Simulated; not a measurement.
**Li**

```xyz
1
Lattice="-1.7197 1.7197 1.7197 1.7197 -1.7197 1.7197 1.7197 1.7197 -1.7197" Properties=species:S:1:pos:R:3 pbc="T T T"
Li    0.0000    0.0000    0.0000
```

Conventional cell: a = 3.439 Å, b = 3.439 Å, c = 3.439 Å, α = 90.00°, β = 90.00°, γ = 90.00°. Around Li (atom 1) lie 8 Li at 2.98 Å.

The cell is the one relaxed in the Materials Project (mp-135), not relaxed further here; entries there can be hypothetical.

Computed with DFT, r2SCAN, all-electron LAPW, scalar-relativistic.

Sampling and basis: a Γ-centred 17×17×17 k mesh, Fermi–Dirac smearing of 0.05 eV, basis error target 0.5 meV/atom, no spin polarisation.

* Band gap: none: with an odd electron count and no spin polarisation the bands can't all be full, a metal in this set-up (spin order or a larger cell could open a gap)
* Volume per atom: 20.34 Å³

Problem. Give the computed value. Pressure at this cell.

Solution. 4.6 kbar.

Problem. Give the computed value. Density of states at the Fermi level (0.2 eV bin).

Solution. 0.44 states/eV per cell.

Timing: the run behind this took 4 s of wall time on one thread of Arm Neoverse V1, with a peak memory of 0.2 GiB. The command was `dft run input.yaml --threads 1 --pin off --max-ram 2048MiB --backend cpu --events-out ev --progress --plain --runs-dir out`. The host was shared with other jobs. The program was a development build.
